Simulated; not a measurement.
**ScTe: how the plane-wave cutoff moves the results**

Method: DFT PBEsol, scalar-relativistic, plane waves, PAW.

```xyz
4
Lattice="4.1258 -0.0261 -0.0536 -2.0855 3.5749 0.0541 -0.0876 0.0515 6.7798" Properties=species:S:1:pos:R:3 pbc="T T T"
Sc    0.0155    0.0036    0.0425
Sc   -0.0877    0.0018    3.3479
Te   -0.0875    2.3479    1.7153
Te    2.0598    1.2135    5.1124
```

- Γ-centred k-mesh: 8×8×4
- occupation rule: Gaussian smearing, 0.1 eV
- spin treatment: unpolarised
- valence charge of the PAW sets: Sc 11, Te 16

The atoms are held and the plane-wave cutoff is swept. Energies are extrapolated to zero smearing and count from the reference run, 600 eV. The cell was strained and its atoms displaced at random, so that forces don't vanish. Spin–orbit coupling is left out. Pressure is positive in compression and holds a correction for the finite cutoff (Pulay stress).

(1) Tried: 200, 250, 300, 350, 420, 600 eV. From which plane-wave cutoff on does the energy per atom stay within 100, 10 and 1 meV of the reference?

Answers

(1) 300 for 100 meV, 350 for 10 meV, 420 for 1 meV. The reference itself isn't shown to be converged. At 350 eV, where the energy is within 10 meV, force components already agree to within 0.001 eV/Å, where the largest force is 0.581 eV/Å.

```csv
cutoff (eV),ΔE (meV/atom),P (GPa),largest change of a force component (eV/Å),plane waves at Γ
200,4968,-1.20,0.207,641
250,571,0.02,0.036,899
300,43.1,-0.42,0.003,1159
350,2.27,-0.36,0.000,1477
420,0.73,-0.36,0.000,1937
600,0.00,-0.36,0.000,3333
```

Cost: 6 timed runs behind this (PBEsol single point; inputs of 4 atoms) took 6 to 23 s of wall time each (median 11 s), on 2 threads (processor not recorded). The program was a development build.
